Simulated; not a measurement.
# Two runs on TiPd

The cell is the one relaxed in the Materials Project (mp-11546), not relaxed further here; entries there can be hypothetical.

First run: DFT, LDA, PAW with the program's default frozen-core files, scalar-relativistic.

Command: `dft run input.yaml --threads 1 --pin off --max-ram 2048MiB --backend cpu --events-out ev --progress --plain --runs-dir out` The run took 15 s on 1 thread of Arm Neoverse V1, on a shared host, peak memory 0.39 GiB.

```yaml
crystal:
  lattice:
    - [3.1758, 0.0, 0.0]
    - [0.0, 3.1758, 0.0]
    - [0.0, 0.0, 3.1758]
  atoms:
    - { symbol: Ti, position: [0.5, 0.5, 0.5] }
    - { symbol: Pd, position: [0.0, 0.0, 0.0] }
kpoints:
  mp_grid: { grid: [13, 13, 13] }
  band_path:
    path:
      - [0.0, 0.0, 0.0]
      - [0.0, 0.5, 0.0]
      - [0.5, 0.5, 0.0]
      - [0.0, 0.0, 0.0]
      - [0.5, 0.5, 0.5]
      - [0.0, 0.5, 0.0]
      - [0.5, 0.5, 0.5]
      - [0.5, 0.5, 0.0]
    npoints: 14
scf:
  occupations: { method: fermi_dirac, width: 0.05 }
hamiltonian:
  xc: lda
  pseudopotentials: { kind: paw }
output:
  forces: true
  stress: true
  eigenvalues: true
  efg: { contact_densities: true }
  populations: true
  bader: true
  dos: { projected: true, de: 0.2, e_range: [-14, 8] }
  write_density: true
  write_potential: true
  elf: true
  volumetric_format: npy
```

Result: converged; pressure -11.03 GPa; no gap on the k mesh; 6 SCF iterations.

Spin polarisation is left out, and whether a magnetic state lies lower isn't shown here.

The input is then changed:

```diff
@@ -21,5 +21,6 @@
     npoints: 14
 scf:
-  occupations: { method: fermi_dirac, width: 0.05 }
+  occupations: { method: tetrahedron }
+  initial_density: { chi_scale: 0.3 }
 hamiltonian:
   xc: lda
@@ -31,9 +32,3 @@
   efg: { contact_densities: true }
   populations: true
-  bader: true
-  dos: { projected: true, de: 0.2, e_range: [-14, 8] }
-  write_density: true
-  write_potential: true
-  elf: true
-  volumetric_format: npy
```

Predict the outcome of the changed run.

It converged; energy at zero smearing +0.9 meV/atom from the first run; pressure -11.08 GPa; no gap on the k mesh; 12 SCF iterations.

The results part of its log:

```
SCF 1 converged in 12 iterations: F = -9295.790928 eV  dr2 = 5.18e-10
  greatest PAW one-centre occupation: 0.999 electrons in one spin orbital (limit 2), on the Ti atom at site 0 (counted from 0), in its partial waves of l = 0
NSCF: frozen V_eff on 99 k-points
SCF converged after 12 iterations
Stability not checked: this state was not tested for a lower state beside it, because cold or Methfessel-Paxton smearing, or corrected tetrahedra, fill the levels in a way that the test cannot read (fill_not_monotonic; see scf.lower_state_search)
Free energy (F): -9295.790928 eV
Harris-Foulkes:  -9295.790928 eV  (|F-HF|=4.98e-10)
Internal energy: -9295.790904 eV  (E = F + TS)
E sigma→0 (E₀):  -9295.790928 eV
Entropy (-TS):   -0.000024 eV (-0.012 meV/atom)
Fermi energy:    16.663069 eV
--- Per-component energies (eV) ---
  E_band       = -334.222970
  E_kinetic    = 784.519002
  E_local      = -2749.596883  (includes V_loc(G=0)·N_el)
  E_nonlocal   = 232.284506
  E_hartree    = 1117.022048
  E_xc         = -264.796272
  E_vxc        = -333.544676  (∫ρ·V_xc dr)
  E_paw        = -4620.461532  (= ΣΔE_a)
  E_vpaw       = -501.929650  (= ΣTr[D̂ρ^β])
  E_aug_tail   = 0.000308  (compensation charges beyond the density's cutoff)
  E_ewald      = -3795.768764
  E_core_change = 1.006684  (= ΣΔE_core)
  E_smearing   = -0.000024  (= −TS)
  E_closure    = -0.000000  (closes the sum)
  Σ components = -9295.790928   (vs F -9295.790928, Δ=0.00e0)
--- Forces (eV/Å), atoms counted from 1 ---
  atom   1  Ti     0.00000000     0.00000000     0.00000000
  atom   2  Pd    -0.00000000     0.00000000     0.00000000
  max |Σ_I F_I| component: 2.76e-29 eV/Å
--- Stress (GPa, compression-positive) ---
      -11.082434       0.000000       0.000000
        0.000000     -11.082434      -0.000000
        0.000000       0.000000     -11.082434
  P = ⅓ Tr σ = -11.0824 GPa (-110.824 kbar)
--- PAW observables at the nuclei: V_zz in 10²¹ V/m², potentials from the cell's mean, atoms counted from 1 ---
  atom   1  Ti V_zz =    +0.000000   η = 0.0000   by run symmetry: forbidden
            electrostatic potential = -2534.377552 V   contact ρ = 56423.168400 e/Å³
  atom   2  Pd V_zz =    -0.000000   η = 0.0000   by run symmetry: forbidden
            electrostatic potential = -7251.152291 V   contact ρ = 862137.405498 e/Å³
--- Band table (eV; the first three rows and the last of 84) ---
  k-point 0: bands = ["-68.2536", "-40.2747", "-34.0087", "-34.0087", "-34.0087", "-16.7338", "-16.7338", "-16.7338", "9.3665", "11.5769", "11.5769", "13.6704", "13.6704", "13.6704", "17.1048", "17.1048", "18.7788", "18.7788", "18.7788"]
  k-point 1: bands = ["-68.2535", "-40.2740", "-34.0110", "-34.0085", "-34.0085", "-16.7435", "-16.7334", "-16.7334", "9.4742", "11.6167", "11.6393", "13.6522", "13.6522", "13.6907", "17.0409", "17.1284", "18.6336", "18.6336", "18.7460"]
  k-point 2: bands = ["-68.2531", "-40.2721", "-34.0172", "-34.0078", "-34.0078", "-16.7704", "-16.7321", "-16.7321", "9.7883", "11.7320", "11.8176", "13.6026", "13.6026", "13.7484", "16.8591", "17.1831", "18.2766", "18.2766", "18.6537"]
  k-point 83: bands = ["-68.2466", "-40.2323", "-34.0440", "-34.0439", "-34.0439", "-16.8638", "-16.8638", "-16.8634", "12.3076", "12.3487", "12.3487", "14.5406", "14.5406", "14.9263", "15.2710", "15.2710", "18.9046", "18.9046", "23.2282"]
--- Löwdin populations: 2 sites ---
  site symbol       q [e]
     0     Ti     12.2030
     1     Pd     17.2085
  spilling = 0.019618 (of n_electrons = 30.000000)
```
